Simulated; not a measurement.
# HgSe across functionals

```xyz
2
Lattice="0.0000 3.0360 3.0360 3.0360 0.0000 3.0360 3.0360 3.0360 0.0000" Properties=species:S:1:pos:R:3 pbc="T T T"
Hg    0.0000    0.0000    0.0000
Se    4.5540    4.5540    4.5540
```

Atoms are numbered in the order listed.

The cell is COD entry 1538962, as deposited and not checked against the literature; nothing was relaxed.

Spin–orbit coupling is left out, though it moves levels of the heavy atoms by tenths of an eV or more.

One fixed cell is solved with several functionals by full-potential LAPW, scalar-relativistically. A positive pressure means that the functional wants a larger cell.

Settings: a Γ-centred 9×9×9 k mesh, Fermi–Dirac smearing of 0.02 eV, basis error target 0.25 meV/atom, no spin polarisation.

One of the runs gave P (GPa) = 3.13, lowest level at Γ above −25 eV, from the valence-band top or, without a gap, the Fermi level (eV) = -13.99. Which setting was it?
A. PBEsol
B. LDA
C. r²SCAN
D. PBE

C. The full set:
```json
{"setting": "PBE", "P (GPa)": "4.91", "lowest level at Γ above −25 eV, from the valence-band top or, without a gap, the Fermi level (eV)": "-13.51"}
{"setting": "LDA", "P (GPa)": "-0.24", "lowest level at Γ above −25 eV, from the valence-band top or, without a gap, the Fermi level (eV)": "-13.59"}
{"setting": "PBEsol", "P (GPa)": "1.68", "lowest level at Γ above −25 eV, from the valence-band top or, without a gap, the Fermi level (eV)": "-13.54"}
{"setting": "r²SCAN", "P (GPa)": "3.13", "lowest level at Γ above −25 eV, from the valence-band top or, without a gap, the Fermi level (eV)": "-13.99"}
```

Run times: 4 timed runs behind this (inputs of 2 atoms) needed 40 to 58 s of wall time each, on one thread (processor not recorded). The program was a development build.
